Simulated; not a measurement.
Geometry optimisation: input, command and trajectory.

```yaml
crystal:
  lattice:
    - [0.0, 3.0157778046, 3.0157778046]
    - [3.0157778046, 0.0, 3.0157778046]
    - [3.0157778046, 3.0157778046, 0.0]
  atoms:
    - { symbol: Sc, position: [0.5, 0.5, 0.5] }
    - { symbol: Bi, position: [0.0, 0.0, 0.0] }
basis:
  ecutwfc: 420
kpoints:
  mp_grid: { grid: [12, 12, 12] }
hamiltonian:
  xc: pbe
  dispersion: d3bj
scf:
  occupations: { method: gaussian, width: 0.1 }
output:
  forces: true
  stress: true
  eigenvalues: true
relax:
  adjacent_minimum: "off"
  f_tol: 0.005
  max_steps: 50
  cell: { stress_tol: 0.05 }
```

```bash
dft run input.yaml --threads 1 --pin off --max-ram 2560MiB --backend cpu --events-out ev --progress --plain --runs-dir out
```

Level of theory: DFT PBE+D3(BJ), scalar-relativistic, plane waves, PAW.

Of 5 frames 5 are shown, positions in Å and forces in eV/Å; the SCF threshold varies from step to step. Steps run on the plane waves of an earlier cell, with a Pulay correction in the pressure. The basis is chosen afresh for the last frame, the zero of the energies, and at times for earlier ones too; energy and pressure step there, also at an unchanged geometry.

```xyz
2
Lattice="0.0000 3.0158 3.0158 3.0158 0.0000 3.0158 3.0158 3.0158 0.0000" Properties=species:S:1:pos:R:3:forces:R:3 pbc="T T T" step=1 free_energy_over_end_meV_per_atom=10.74 pressure_GPa=-2.69
Sc    3.0158    3.0158    3.0158    0.0000    0.0000    0.0000
Bi    0.0000    0.0000    0.0000    0.0000    0.0000    0.0000
2
Lattice="0.0000 2.9403 2.9403 2.9403 0.0000 2.9403 2.9403 2.9403 0.0000" Properties=species:S:1:pos:R:3:forces:R:3 pbc="T T T" step=2 free_energy_over_end_meV_per_atom=4.55 pressure_GPa=2.08
Sc    2.9403    2.9403    2.9403    0.0000    0.0000    0.0000
Bi    0.0000    0.0000    0.0000    0.0000    0.0000    0.0000
2
Lattice="0.0000 2.9722 2.9722 2.9722 0.0000 2.9722 2.9722 2.9722 0.0000" Properties=species:S:1:pos:R:3:forces:R:3 pbc="T T T" step=3 free_energy_over_end_meV_per_atom=-0.18 pressure_GPa=-0.14
Sc    2.9722    2.9722    2.9722    0.0000    0.0000    0.0000
Bi    0.0000    0.0000    0.0000    0.0000    0.0000    0.0000
2
Lattice="0.0000 2.9701 2.9701 2.9701 0.0000 2.9701 2.9701 2.9701 0.0000" Properties=species:S:1:pos:R:3:forces:R:3 pbc="T T T" step=4 free_energy_over_end_meV_per_atom=-0.22 pressure_GPa=-0.01
Sc    2.9701    2.9701    2.9701    0.0000    0.0000    0.0000
Bi    0.0000    0.0000    0.0000    0.0000    0.0000    0.0000
2
Lattice="0.0000 2.9701 2.9701 2.9701 0.0000 2.9701 2.9701 2.9701 0.0000" Properties=species:S:1:pos:R:3:forces:R:3 pbc="T T T" step=5 free_energy_over_end_meV_per_atom=0.00 pressure_GPa=-0.01
Sc    2.9701    2.9701    2.9701    0.0000    0.0000    0.0000
Bi    0.0000    0.0000    0.0000    0.0000    0.0000    0.0000
```

It took 32 s on 1 thread of Arm Neoverse N1, with other jobs on the host, peak memory 0.38 GiB.

Spin–orbit coupling is left out, which can shift energies with elements as heavy as these.